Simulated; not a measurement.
# Nb (Fm-3m) in the unnamed code: a series of runs, part 2 of 2

unnamed code.

## 6. Electrostatic potential, LDA

Input file input.yaml:

```yaml
crystal:
  lattice:
    - [0.0, 2.115, 2.115]
    - [2.115, 0.0, 2.115]
    - [2.115, 2.115, 0.0]
  atoms:
    - { symbol: Nb, position: [0.0, 0.0, 0.0] }
hamiltonian:
  xc: lda
  pseudopotentials: { kind: paw, xc_functional: lda, accuracy: standard }
kpoints:
  mp_grid: { grid: [11, 11, 11] }
scf:
  occupations: { method: cold, width: 0.1 }
output:
  forces: true
  stress: true
  eigenvalues: true
  write_density: true
  write_potential: true
  elf: true
  volumetric_format: npy
```

Potentials or basis: JTH PAW LDA.

Started as:

```console
> dft run input.yaml --threads 1 --pin off --max-ram 2560MiB --backend cpu --events-out ev --progress --plain --runs-dir out
```

Log:

```text
Warning: the checks of this Nb dataset prove no rule for summing its radial tables, as where they were carried onto another mesh than they were made on, and Gregory's rule is taken, under which a leading mesh point left out moves its sums only by what lay on the interval it spanned. That does not make them correct, and they differ from Quantum ESPRESSO's on this file; a re-export a fraction of a mesh step off can move them. hamiltonian.pseudopotentials.radial_quadrature: simpson_from_first_knot sums it by `pw.x`'s rule; on a PAW file no value gives `pw.x`'s numbers. What more to know: hamiltonian.pseudopotentials.radial_quadrature, in the input reference
Warning: RAYON_NUM_THREADS=1 ignored (pool sized by the plan → 1); use --threads N
Engine: dft, x86_64-unknown-linux-gnu
Pseudopotentials: kind: paw
Pseudopotential: Nb, paw, valence charge 13, recommended cutoff 1170 eV (normal), Nb.paw
Functional definition: SPW92
  exchange = slater_x
  correlation = pw_c
Crystal: 1 atoms, lattice volume = 18.922 Å³
Basis set: ecut = 1170 eV, 1759 PW (Γ)
Bands: 11, of which v1, the nominal top of the filled ones, is band 7 counted from 1 (6 counted from 0)
Symmetry: 48 space group operations
Space group: Fm-3m (ITA 225), of the structure as read, at distance tolerance 2.7e-5 Å
k-points: 56 of 1331
Non-local potential: Nb, projectors of the file, l = 0: 2, l = 1: 2, l = 2: 2
PAW form: compensated (Kresse and Joubert's): semilocal exchange-correlation on the pseudo side sees the compensation charge
PAW one-centre angular grid: Nb, 590 points (default); XC on 64 Gauss nodes
Initial density: superposition of atomic densities (chi_scale 0.1, normalization cell)
Initial wavefunctions: pseudopotential atomic-orbital guess
Functional: x = slater, c = lda
SCF iter   1: F=—  HF=-4436.912201 eV  |F-HF|=—  |Δ(HF+E_count)|=         —  Δρ=8.42e-2  dr2=1.60e0  ethr=3.10e-3  ⟨swp⟩=7.1  Hψ=5042  notcnv=0
preconditioner: auto → none  [metal: Δε(μ)=0.060 eV  Ē_g=7.408 eV  σ=0.100 eV  W_gap=0.34  n_scr=0 (ndim 8)  ℏωp=19.1 eV  f_vac=0.000  D(μ)=1.63/eV (n_scr^D=14)]
SCF iter   2: F=—  HF=-4436.346703 eV  |F-HF|=—  |Δ(HF+E_count)|=   5.65e-1  S|Δr|=    0.00e0  Δρ=2.23e-2  dr2=4.39e-2  ethr=3.10e-3  ⟨swp⟩=2.8  Hψ=1631  notcnv=0  defer=19
SCF iter   3: F=—  HF=-4436.333781 eV  |F-HF|=—  |Δ(HF+E_count)|=   1.29e-2  S|Δr|=    0.00e0  Δρ=8.77e-3  dr2=6.03e-3  ethr=3.38e-4  ⟨swp⟩=1.1  Hψ=604  notcnv=0  defer=19
SCF iter   4: F=—  HF=-4436.332022 eV  |F-HF|=—  |Δ(HF+E_count)|=   1.76e-3  S|Δr|=    0.00e0  Δρ=3.61e-4  dr2=8.85e-6  ethr=4.64e-5  ⟨swp⟩=2.0  Hψ=882  notcnv=0  defer=19
SCF iter   5: F=—  HF=-4436.332026 eV  |F-HF|=—  |Δ(HF+E_count)|=   4.31e-6  S|Δr|=    0.00e0  Δρ=5.18e-5  dr2=1.31e-7  ethr=6.81e-8  ⟨swp⟩=2.4  Hψ=1088  notcnv=0  defer=19
SCF iter   6: F=-4436.332026 eV  HF=-4436.332026 eV  |F-HF|=2.97e-9  |Δ(HF+E_count)|=   2.72e-8  S|Δr|=    0.00e0  Δρ=6.05e-6  dr2=5.31e-9  ethr=7.69e-10  ⟨swp⟩=13.2  Hψ=5196  notcnv=0
SCF 1 converged in 6 iterations: F = -4436.332026 eV  dr2 = 5.31e-9
SCF converged after 6 iterations
Stability not checked: this state was not tested for a lower state beside it, because cold or Methfessel-Paxton smearing, or corrected tetrahedra, fill the levels in a way that the test cannot read (fill_not_monotonic; see scf.lower_state_search)
Free energy (F): -4436.332026 eV
Harris-Foulkes:  -4436.332026 eV  (|F-HF|=2.97e-9)
Internal energy: -4436.332298 eV  (E = F + TS)
E sigma→0 (E₀):  -4436.332117 eV
Entropy (-TS):   0.000272 eV (0.272 meV/atom)
Fermi energy:    16.579684 eV
--- Per-component energies (eV) ---
  E_band       = -86.922564
  E_kinetic    = 354.708227
  E_local      = -1051.803264  (includes V_loc(G=0)·N_el)
  E_nonlocal   = 491.193719
  E_hartree    = 245.860126
  E_xc         = -210.691194
  E_vxc        = -251.810399  (∫ρ·V_xc dr)
  E_paw        = -2946.752904  (= ΣΔE_a)
  E_vpaw       = -120.929007  (= ΣTr[D̂ρ^β])
  E_aug_tail   = -0.000005  (compensation charges beyond the density's cutoff)
  E_ewald      = -1318.847003
  E_smearing   = 0.000272  (= −TS)
  E_closure    = -0.000000  (closes the sum)
  Σ components = -4436.332026   (vs F -4436.332026, Δ=0.00e0)
--- Forces (eV/Å), atoms counted from 1 ---
  atom   1  Nb     0.00000000    -0.00000000     0.00000000
  max |Σ_I F_I| component: 2.47e-31 eV/Å
--- Stress (GPa, compression-positive) ---
      -11.132709      -0.000000       0.000000
        0.000000     -11.132709      -0.000000
        0.000000      -0.000000     -11.132709
  P = ⅓ Tr σ = -11.1327 GPa (-111.327 kbar)
--- Band table (eV; the first three rows and the last of 56) ---
  k-point 0: bands = ["-38.0646", "-13.5238", "-13.5238", "-13.5238", "10.3917", "16.6704", "16.6704", "16.6704", "19.2175", "19.2175", "28.4130"]
  k-point 1: bands = ["-38.0498", "-13.6227", "-13.5361", "-13.5361", "10.6934", "16.4467", "16.8054", "16.8054", "19.1033", "19.1033", "29.0066"]
  k-point 2: bands = ["-38.0098", "-13.8824", "-13.5689", "-13.5689", "11.4889", "16.0174", "17.0426", "17.0426", "19.0121", "19.0121", "29.7883"]
  k-point 55: bands = ["-37.8142", "-14.3248", "-14.2621", "-13.9330", "13.9832", "15.0821", "15.8655", "18.5063", "21.5333", "25.8747", "26.5064"]
```

rho_z.tsv:

```text
# z_ang	rho[e/angstrom^3]
# format = dft-planar-average/11
# lattice	0.000000000	2.115000000	2.115000000
# lattice	2.115000000	0.000000000	2.115000000
# lattice	2.115000000	2.115000000	0.000000000
# sites	1
# site	41	0.000000000	0.000000000	0.000000000
0.000000	1.352969e0
0.074777	1.341296e0
0.149553	1.306825e0
0.224330	1.251186e0
0.299106	1.177017e0
0.373883	1.087866e0
[... 32 lines left out ...]
2.841509	1.306825e0
2.916285	1.341296e0
```

v_z.tsv:

```text
# z_ang	v_es[eV]	v_tot[eV]
# format = dft-planar-average/11
# xc	lda
# density_cutoff_ev	5850
# datasets	Nb=:gregory:compensated
# lattice	0.000000000	2.115000000	2.115000000
# lattice	2.115000000	0.000000000	2.115000000
# lattice	2.115000000	2.115000000	0.000000000
# sites	1
# site	41	0.000000000	0.000000000	0.000000000
0.000000	-1.442224e1	-2.967683e1
0.074777	-1.410782e1	-2.932492e1
0.149553	-1.318175e1	-2.828750e1
0.224330	-1.169465e1	-2.661835e1
0.299106	-9.725790e0	-2.440196e1
0.373883	-7.377096e0	-2.174759e1
[... 32 lines left out ...]
2.841509	-1.318175e1	-2.828750e1
2.916285	-1.410782e1	-2.932492e1
```

It took 1.6 s on 1 thread of AMD EPYC 9R45 (Zen 5), shared host; peak memory 0.38 GiB.

Results:

```
Free energy            : -4436.3320 eV
Pressure               : -11.1 GPa
Band gap on the k mesh : none (metal or under the smearing width)
```

## 7. For comparison

An earlier run on the cell as given: functional PBE; potentials or basis unnamed-code PAW; cutoff 420 eV (not typed: the program's choice for these potentials); k mesh 11 × 11 × 11; occupations fermi-dirac, width 0.05 eV; no spin polarisation.

* Pressure: -1.8 GPa
* Band gap on the k mesh: none (metal or under the smearing width)

## 8. Overview

```csv
task,level,potentials or basis,cell,k mesh,cutoff (eV),smearing,other keys,mesh quality,gap on the mesh (eV),pressure (GPa)
single point,PBE0,unnamed-code NC,as given,7 × 7 × 7,1116,fermi-dirac 0.1 eV,-,coarse,none,-4.6
single point,B3LYP+D3(BJ),PseudoDojo standard (PBE files),as given,7 × 7 × 7,1116,cold 0.001 eV,scf.occupations.method = cold; scf.occupations.width = 0.001,coarse,none,-13.1
atomic charges,r2SCAN50,unnamed-code PAW earlier set,volume scaled by 0.92,8 × 8 × 8,770,gaussian 0.15 eV,-,not flagged,none,12.1
atomic charges,r2SCAN0+D3(BJ)-ATM,JTH PAW LDA,as given,7 × 7 × 7,1170,fermi-dirac 0.1 eV,-,coarse,none,-8.3
electrostatic potential,LDA,JTH PAW LDA,as given,11 × 11 × 11,1170,cold 0.1 eV,-,not flagged,none,-11.1
single point,PBE,unnamed-code PAW,as given,11 × 11 × 11,420,fermi-dirac 0.05 eV,-,not flagged,none,-1.8
```

Alike in all rows: no spin polarisation.

Caveats: some runs use coarse meshes; the thresholds are loose for stress (some runs); the potentials were made for another functional, which shifts forces and pressure (some runs); pairwise dispersion overbinds metals, which lowers pressure and volume (some runs); the PAW data sets come from PBE, with cores solved anew for the run's functional, which leaves a small shift of forces and pressure (some runs).

Total energies depend on the potentials used, so only differences within one code and one set of settings carry meaning.
